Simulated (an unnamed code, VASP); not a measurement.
# GeSb2Te4: VASP beside the unnamed code, part 2 of 2

Wanted: the spread between two codes on one cell, functional and k mesh. The cell is taken from a series of runs on this material, whose earlier steps may have relaxed, scaled, displaced or heated it; both programs get it as it stands.

VASP 6.6.1 and the unnamed code.

So far: The starting structure; the unnamed code: single point, HSE06.

### 3. VASP: single point, HSE06

Level of this step: HSE06; plane waves and PAW (Ge_d, Sb, Te) (VASP).

The same cell, functional and mesh now go to VASP, with its own data sets.

Lines of VASP's logs that name or quote its potential files are left out.

The run reads the wave functions of an earlier VASP run, which isn't shown here.

File INCAR:

```
SYSTEM = GeSb2Te4
PREC = Accurate
ENCUT = 410
EDIFF = 1E-06
NELM = 100
ISMEAR = 0
SIGMA = 0.01
LREAL = .FALSE.
ALGO = Normal
LHFCALC = .TRUE.
AEXX = 0.25
GGA = PE
HFSCREEN = 0.208
LASPH = .TRUE.
NBANDS = 31
PRECFOCK = Fast
LORBIT = 11
LWAVE = .FALSE.
LCHARG = .FALSE.
KPAR = 8
NCORE = 2
ISIF = 2
```

File POSCAR:

```
GeSb2Te4
1.0
    2.1331827799      1.2440339921     13.8970814052
   -2.1331827799      1.2440339921     13.8970814052
    0.0000000000     -2.4880679842     13.8970814052
Ge Sb Te
1 2 4
Direct
    0.5695679920      0.5695679920      0.5730461762
    0.4284717615      0.4284717615      0.4236775994
    0.9968825326      0.9968825326      0.9982746647
    0.8686694240      0.8686694240      0.8734144101
    0.1368755112      0.1368755112      0.1299776921
    0.7118208189      0.7118208189      0.7102102666
    0.2877109598      0.2877109598      0.2913981909
```

File KPOINTS:

```
Automatic mesh
0
Gamma
4 4 4
0 0 0
```

PAW data sets: Ge_d, Sb and Te (PBE family, release 64).

Launch:

```bash
> mpirun -np 16 vasp_std
```

Numbers of over 12 decimals in the logs are rounded to 6 here.

The log of the run:

```text
[banner, memory and clock lines left out]
running   16 mpi-ranks, on    1 nodes
 distrk:  each k-point on    2 cores,    8 groups
 distr:  one band on    2 cores,    1 groups

 POSCAR found type information on POSCAR GeSbTe
 POSCAR found :  3 types and       7 ions
 LDA part: xc-table for (Slater+PW92), standard interpolation
 found WAVECAR, reading the header
 POSCAR, INCAR and KPOINTS ok, starting setup
 FFT: planning ... GRIDC
 FFT: planning ... GRID_SOFT
 FFT: planning ... GRID
 reading WAVECAR
 the WAVECAR file was read successfully
 initial charge from wavefunction
 entering main loop
       N       E                     dE             d eps       ncg     rms          rms(c)
DAV:   1    -0.319095539255E+02   -0.31910E+02   -0.65314E+00  1488   0.159E+01    0.262E+01
DAV:   2    -0.319313841832E+02   -0.21830E-01   -0.16308E-01  2001   0.285E+00    0.172E+01
DAV:   3    -0.319240481489E+02    0.73360E-02   -0.18086E-02  1779   0.968E-01    0.110E+01
DAV:   4    -0.319230707075E+02    0.97744E-03   -0.45755E-03  1790   0.400E-01    0.668E+00
DAV:   5    -0.319226951256E+02    0.37558E-03   -0.79208E-04  1733   0.180E-01    0.399E+00
DAV:   6    -0.319225925585E+02    0.10257E-03   -0.26369E-04  1705   0.882E-02    0.239E+00
DAV:   7    -0.319225794168E+02    0.13142E-04   -0.67547E-05  1741   0.418E-02    0.144E+00
DAV:   8    -0.319225841206E+02   -0.47038E-05   -0.19305E-05  1755   0.209E-02    0.864E-01
DAV:   9    -0.319225905390E+02   -0.64184E-05   -0.53158E-06  1733   0.107E-02    0.517E-01
DAV:  10    -0.319225955471E+02   -0.50081E-05   -0.12381E-06  1143   0.649E-03    0.309E-01
DAV:  11    -0.319225990612E+02   -0.35141E-05   -0.73223E-07  1031   0.482E-03    0.185E-01
DAV:  12    -0.319226013291E+02   -0.22678E-05   -0.21246E-07   926   0.312E-03    0.111E-01
DAV:  13    -0.319226027182E+02   -0.13892E-05   -0.89748E-08   905   0.208E-03    0.661E-02
DAV:  14    -0.319226035659E+02   -0.84770E-06   -0.48696E-08   877   0.152E-03
   1 F= -.31922604E+02 E0= -.31922604E+02  d E =-.126982E-12
```

Hardware: 16 MPI ranks of AMD EPYC 9R45 (Zen 5), shared host.

Parts of OUTCAR (step 3):

```text
ion  position               nearest neighbor table
   1  0.570  0.570  0.573-   4 2.84   4 2.84   4 2.86   7 3.27   7 3.27   7 3.29
   2  0.428  0.428  0.424-   5 3.01   5 3.01   5 3.02   6 3.21   6 3.21   6 3.21
   3  0.997  0.997  0.998-   7 3.02   7 3.02   7 3.03   6 3.16   6 3.16   6 3.17
   4  0.869  0.869  0.873-   1 2.84   1 2.84   1 2.86
   5  0.137  0.137  0.130-   2 3.01   2 3.01   2 3.02
   6  0.712  0.712  0.710-   3 3.16   3 3.16   3 3.17   2 3.21   2 3.21   2 3.21
   7  0.288  0.288  0.291-   3 3.02   3 3.02   3 3.03   1 3.27   1 3.27   1 3.29

  LATTYP: Found a base centered monoclinic cell.
 ALAT       =     7.4642039526
 B/A-ratio  =     0.5715767665
 C/A-ratio  =     1.8914342011
 COS(beta)  =    -0.1762331109

 Subroutine GETGRP returns: Found  2 space group operations
 (whereof  2 operations were pure point group operations)

The static configuration has the point symmetry C_1h.

 Found     24 irreducible k-points:

   k-points           NKPTS =     24   k-points in BZ     NKDIM =     64   number of bands    NBANDS=     31

   dimension x,y,z NGX =    96 NGY =   96 NGZ =   96
   dimension x,y,z NGXF=   192 NGYF=  192 NGZF=  192

   ENCUT  =  410.0 eV  30.13 Ry    5.49 a.u.  23.30 23.30 23.31*2*pi/ulx,y,z

   NELECT =      48.0000    total number of electrons

 k-points in reciprocal lattice and weights: Automatic mesh
   0.00000000  0.00000000  0.00000000       0.016
   0.25000000  0.00000000 -0.00000000       0.062
   0.50000000  0.00000000 -0.00000000       0.031
   0.25000000  0.25000000 -0.00000000       0.031
   0.50000000  0.25000000 -0.00000000       0.062
  -0.25000000  0.25000000  0.00000000       0.031
   0.50000000  0.50000000 -0.00000000       0.016
  -0.00000000 -0.00000000  0.25000000       0.031
   0.25000000 -0.00000000  0.25000000       0.062
[...]
-0.25000000  0.25000000  0.50000000       0.031
   0.50000000  0.50000000  0.50000000       0.016

  exchange ACFDT corr.  =         0.00000000  see jH, gK, PRB 81, 115126

 average (electrostatic) potential at core
       1 -66.4206       2 -83.8539       3 -83.8740       4 -84.4934       5 -85.0113
       6 -84.6779       7 -84.9910

 E-fermi :   5.9834

 k-point     1 :       0.0000    0.0000    0.0000
  band No.  band energies     occupation
    ...
     20       4.2524      2.00000
     21       4.2993      2.00000
     22       4.3502      2.00000
     23       4.9236      2.00000
     24       5.7985      2.00000
     25       6.4656      0.00000
     26       6.5554      0.00000
     27       6.5766      0.00000
     28       7.4190      0.00000
     29       7.4596      0.00000
    ...

 k-point     2 :       0.2500    0.0000   -0.0000
  band No.  band energies     occupation
    ...
     20       3.6370      2.00000
     21       3.9099      2.00000
     22       4.2938      2.00000
     23       4.9281      2.00000
     24       5.2081      2.00000
     25       6.9931      0.00000
     26       7.0597      0.00000
     27       7.4783      0.00000
     28       8.1126      0.00000
     29       8.3464      0.00000
    ...

 k-point     3 :       0.5000    0.0000   -0.0000
  band No.  band energies     occupation
    ...
     20       3.1744      2.00000
     21       3.8251      2.00000
     22       3.9746      2.00000
     23       4.2920      2.00000
     24       4.6788      2.00000
     25       6.7554      0.00000
     26       7.0026      0.00000
     27       7.2615      0.00000
     28       8.0489      0.00000
     29       8.4600      0.00000
    ...

  Total       -1.9749119     -2.7757063     -2.4988225      0.0000000      0.1129040      0.0000000
  in kB      -14.2995755    -20.0978186    -18.0930102      0.0000000      0.8174940      0.0000000
  external PRESSURE =     -17.4968014 kB  Pullay stress =       0.0000000 kB

  energy-cutoff  :      410.00
  volume of cell :      221.28
      direct lattice vectors                 reciprocal lattice vectors
     2.133182780  1.244033992 13.897081405     0.234391541  0.133972759  0.023985852
    -2.133182780  1.244033992 13.897081405    -0.234391541  0.133972759  0.023985852
     0.000000000 -2.488067984 13.897081405     0.000000000 -0.267945519  0.023985852

 POSITION                                       TOTAL-FORCE (eV/Angst)
 -----------------------------------------------------------------------------------
      0.00000     -0.00865     23.79433         0.000000     -0.005021     -0.310315
      0.00000      0.01193     17.79690         0.000000      0.009468      0.241364
      0.00000     -0.00346     41.58062         0.000000     -0.007608     -0.201880
      0.00000     -0.01181     36.28185         0.000000      0.006686      0.335116
      0.00000      0.01716      5.61065         0.000000     -0.008397     -0.440331
      0.00000      0.00401     29.65431         0.000000     -0.002619     -0.063564
      0.00000     -0.00917     12.04627         0.000000      0.007491      0.439610
 -----------------------------------------------------------------------------------
    total drift:                               -0.000000     -0.000072     -0.004969

  FREE ENERGIE OF THE ION-ELECTRON SYSTEM (eV)
  ---------------------------------------------------
  free  energy   TOTEN  =       -31.9226035659 eV

  energy  without entropy=      -31.9226035659  energy(sigma->0) =      -31.92260357

 total charge
# of ion       s       p       d       tot
------------------------------------------
    1        1.315   0.787  10.006  12.109
    2        1.322   1.062   0.051   2.435
    3        1.329   1.048   0.053   2.431
    4        1.355   2.051   0.026   3.432
    5        1.376   1.990   0.029   3.395
    6        1.356   2.065   0.029   3.450
    7        1.361   2.024   0.034   3.419
--------------------------------------------------
tot          9.415  11.027  10.229  30.671

[... 3 further parts left out ...]
```

The run ends at a pressure of -1.75 GPa, with forces up to 0.44 eV/Å.

### 4. Comparison

Known differences besides the potentials themselves: exact exchange at q = 0 is treated differently, which shows on coarse meshes; VASP keeps PBE cores, the unnamed code makes them for the functional; fixed occupations in the unnamed code, narrow Gaussian smearing in VASP; the data sets hold 108 valence electrons in the unnamed code (on its PAW soft_1 files) and 48 in VASP; the cutoff is 420 eV in the unnamed code and 410 eV in VASP; VASP takes a coarser grid for exact exchange (PRECFOCK = Fast). Total energies have different zeros and are not compared.

Both answers:

```tsv
quantity	unnamed code	VASP	difference
gap on the k mesh (eV)	0.404	0.439	-0.035
```

A gap on the mesh is an upper bound, since the band edges may lie between its points.

### 5. Summary of results

| Quantity | Value |
| --- | --- |
| difference in gap on the k mesh (single point, HSE06) | -0.035 eV |

**Reading.** The difference in gap on the k mesh is -0.035 eV (single point, HSE06), within the 0.08 eV picked in this series as the mark of a large difference. The data sets hold unlike numbers of valence electrons (108 in the unnamed code and 48 in VASP), so part of the differences may come from the potentials. How closely two codes agree says nothing of how well the functional describes the real material.

[Lines on the potential files, build, host, timing and source positions are cut from VASP's logs without a mark.]

[Logs are printed without paths, hosts, clocks, repeated set-up lines and the standing remarks that a program may print on its own settings, such as how far it seeks lower states.]

[Hosts, paths, dates, database ids (printed as entryN), source tags and the programs' standing remarks are cut or masked in the printed files.]

[VASP runs that did not converge can be left out without a line of their own.]
